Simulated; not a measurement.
**Point defect: V on a K site in KF**

Theory: DFT PBE, scalar-relativistic, plane waves, PAW. (420 eV cutoff, 2×2×2 k-mesh, shifted by half a step, Gaussian smearing of 0.01 eV, collinear spin)

Host crystal, relaxed:

```
K F
1.0
     0.00000    2.71033    2.71033
     2.71033    0.00000    2.71033
     2.71033    2.71033    0.00000
K F
1 1
Direct
  0.00000 0.00000 0.00000
  0.50000 0.50000 0.50000
```

Supercell of 32 atoms, rows in host cell vectors: 3 -1 -1; -1 3 -1; -1 -1 3. Atoms relax at the host's cell, keeping the symmetry that the supercell leaves at the site. The cell is small, so energies carry finite-size errors of tenths of an eV. The host's Kohn–Sham gap is 5.96 eV. Atoms are taken from and returned to the elements' standard states. Charged cells are corrected for image charges with the computed static dielectric tensor (mean 6.5) and aligned with the host's potential at far atoms (alignment terms reach 0.14 eV; the program doubts the alignment in some charges, where it is up to 0.14 eV). No band-filling term is added, and the Fermi level counts from the host's valence band top.

Defect: V on a K site at (0.000, 0.000, 0.000) of the host cell.

Question: What is the formation energy of the neutral defect?

Answer: 4.63 eV.

Question: Does the neutral defect carry a moment, and how do its surroundings relax?

Answer: It changes the cell's moment by 3.50 μB (a fraction, from partly filled bands). The nearest neighbours before are 6 F at 2.71 Å; after relaxation the atoms near the site are 6 F at 2.17 Å; the largest move is 0.54 Å.

Question: Charges +1, 0, -1 were computed. Which is stable where in the gap?

Answer: Among the charges computed the stable one is +1 at the valence band top, changing to 0 at 5.95 eV. In charge -1 the extra carrier would gain by moving to a band edge of the host, so it isn't bound in the gap. In charge 0, -1 the cell has partly filled bands: a level of the defect may be part filled, the carrier may sit in the host's bands, or levels may cross between the k points, so transitions that involve it are doubtful. Levels between neighbouring charges: (+1/0) 5.95 eV, (0/-1) 6.73 eV.

Run times: 7 of the runs behind this took 3.8 to 32 s of wall time each (median 7.1 s), on 1 to 4 threads of AMD EPYC 9R45 (Zen 5) or Arm Neoverse V1 (where recorded). Among them: PBE single point, 7.1 s on 4 threads; PBE relaxation (3 runs), 8.8 to 32 s each on 4 threads. Launch command of the longest: `dft run input.yaml --threads 4 --pin off --max-ram 6144MiB --backend cpu --events-out ev --progress --plain --runs-dir out`. This isn't a like-for-like benchmark. Some machines were shared, so the times are rough. The program was a development build.
